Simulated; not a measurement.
# BN: an elastic constant from a strain scan

Level of theory: DFT r2SCAN, scalar-relativistic, plane waves, PAW. The runs took a 500 eV cutoff, a Γ-centred 12×12×12 mesh and Gaussian smearing (0.05 eV). No spin polarisation. Energies are free energies at this smearing, counted from the undisturbed cell; pressure is positive in compression.

The starting cell (relaxed at this level):

```
CELL_PARAMETERS angstrom
0.00000 1.80481 1.80481
1.80481 0.00000 1.80481
1.80481 1.80481 0.00000
ATOMIC_POSITIONS crystal
B 0.00000 0.00000 0.00000
N 0.75000 0.75000 0.75000
```

The cell is strained by ε times the Voigt pattern (0, 0, 1, 0, 0, 0) (xx, yy, zz, yz, xz, xy; engineering shear) with fractional coordinates fixed. The cell holds 2 atoms in V0 = 11.76 Å³. The stress column is τ = (1/V0) dE/dε, got from the stress tensor σ (compression positive) at each point as −det(1 + εP) σ : P(1 + εP)⁻¹, with P the pattern as a tensor.

```
      ε  ΔE (meV/atom)  τ (GPa)
-0.0600         56.960  -52.848
-0.0450         31.704  -39.000
-0.0300         13.948  -25.588
-0.0150          3.458  -12.602
 0.0000          0.000   -0.035
 0.0150          3.345   12.119
 0.0300         13.266   23.863
 0.0450         29.539   35.203
 0.0525         39.989   40.722
 0.0600              ?        ?
```

Which combination of elastic constants does this scan measure, and how large is it?

For small ε, τ = τ0 + Kε with K = pᵀCp, which for this pattern is C11 in the cubic axes. The parabola through τ at ε = -0.0150, 0 and 0.0150 has slope K = 824 GPa at zero. The energies per cell, E = NΔE, of the same two points give K = 2[E(ε₊)/ε₊ − E(ε₋)/ε₋]/[(ε₊ − ε₋)V0] = 824 GPa, in agreement.

Predict the withheld row at ε = 0.0600 from the harmonic law, and compare.

ΔE = V0(τ0 ε + Kε²/2)/N = 54.347 meV/atom and τ = 49.41 GPa. The calculation gives 51.943 meV/atom and 46.14 GPa, a miss of 4.4 % of the harmonic energy, so the harmonic law still holds here.

Cost: 10 runs of about 0.3 core-minutes in all, on Intel Xeon 6975P-C (Granite Rapids) (shared hosts).